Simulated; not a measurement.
A run of the program is set up as follows.

File input.yaml:

```yaml
crystal:
  lattice:
    - [2.1583991894, 1.246152353, 8.2915284248]
    - [-2.1583991894, 1.246152353, 8.2915284248]
    - [0.0, -2.492304706, 8.2915284248]
  atoms:
    - { symbol: Bi, position: [0.607435, 0.607435, 0.607435] }
    - { symbol: Te, position: [0.19482, 0.19482, 0.19482] }
    - { symbol: Te, position: [0.022723, 0.022723, 0.022723] }
    - { symbol: Te, position: [0.776523, 0.776523, 0.776523] }
kpoints:
  mp_grid: { grid: [7, 7, 7] }
  band_path:
    path: [[0.0, 0.0, 0.0], [0.5, 0.0, 0.0], [0.5, 0.181725171, -0.181725171]]
    npoints: 8
scf:
  occupations: { method: fermi_dirac, width: 0.05 }
hamiltonian:
  xc: r2scan
  pseudopotentials: { kind: all_electron, lapw: { basis_error: 0.002 } }
output:
  forces: true
  stress: true
  eigenvalues: true
```

Potentials or basis: all-electron LAPW, scalar-relativistic.

Run with:

```sh
$ dft run input.yaml --threads 2 --pin off --max-ram 8192MiB --backend cpu --events-out ev --progress --plain --runs-dir out
```

(1) What does it give for the band gap along the path?

(2) Estimate the pressure.

(3) Estimate the largest force.

## Answers

(1) none (metal or under the smearing width).

(2) -0.7 GPa.

(3) 0.206 eV/Å.

Caveat: spin-orbit coupling is left out, which moves the levels of the heavy elements.

The r2SCAN band structure behind this (4 atoms in its input) took 38 s on 2 threads of AMD EPYC 7R43 (Zen 3), with a peak memory of 0.74 GiB. The host was shared with other jobs. The program was a development build.
